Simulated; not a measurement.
EuFe2As2:

```
Eu As Fe
1.0
    -1.95310    1.95310    6.06235
     1.95310   -1.95310    6.06235
     1.95310    1.95310   -6.06235
Eu As Fe
1 2 2
Direct
  0.00000 0.00000 0.00000
  0.63750 0.63750 0.00000
  0.36250 0.36250 0.00000
  0.75000 0.25000 0.50000
  0.25000 0.75000 0.50000
```

Base run:

| Property | Result |
| --- | --- |
| Program | unnamed code |
| Functional | PBEsol |
| Potentials or basis | built-in PAW |
| Cutoff | 420 eV (not typed: the program's choice for these potentials) |
| k mesh | 10 × 10 × 10 |
| Occupations | fermi-dirac, width 0.05 eV |
| Spin | collinear spin, ferromagnetic start |
| Starting moments | [7.0, 0.0, 0.0, 3.0, 3.0] μB |

Its results: band gap on the k mesh none (metal or under the smearing width); pressure -10.9 GPa; net moment 8.35 μB per cell; site moments Eu +6.77; As -0.05; Fe +0.72 μB; largest force 0.967 eV/Å.

Question: The run is repeated on the same cell with these changes: spin from collinear spin, ferromagnetic start to collinear spin, random start; moments at the start from [7.0, 0.0, 0.0, 3.0, 3.0] to [-1.26, 0.0, 0.0, -0.24, -1.01]. What comes out?

Answer: Band gap on the k mesh none (metal or under the smearing width); pressure -8.1 GPa; net moment -7.00 μB per cell; site moments Eu -6.77; As +0.02; Fe +1.54, -1.58 μB; largest force 0.827 eV/Å.

Caveats: spin-orbit coupling is left out, which moves the levels of the heavy elements; without U or exact exchange the f levels are misplaced, which can close gaps and shift moments and volumes; the PAW data sets come from PBE, with cores solved anew for the run's functional, which leaves a small shift of forces and pressure; the starting moments weren't kept (some runs).

Run times: of two timed runs behind this (PBEsol single point; inputs of 5 atoms), the shorter took 4.7 min of wall time and the longer 5 min, on 2 threads of Arm Neoverse V1. Launch command: `dft run input.yaml --threads 2 --pin off --max-ram 5632MiB --backend cpu --events-out ev --progress --plain --runs-dir out`. The hosts were shared, so the times are rough. The program was a development build.
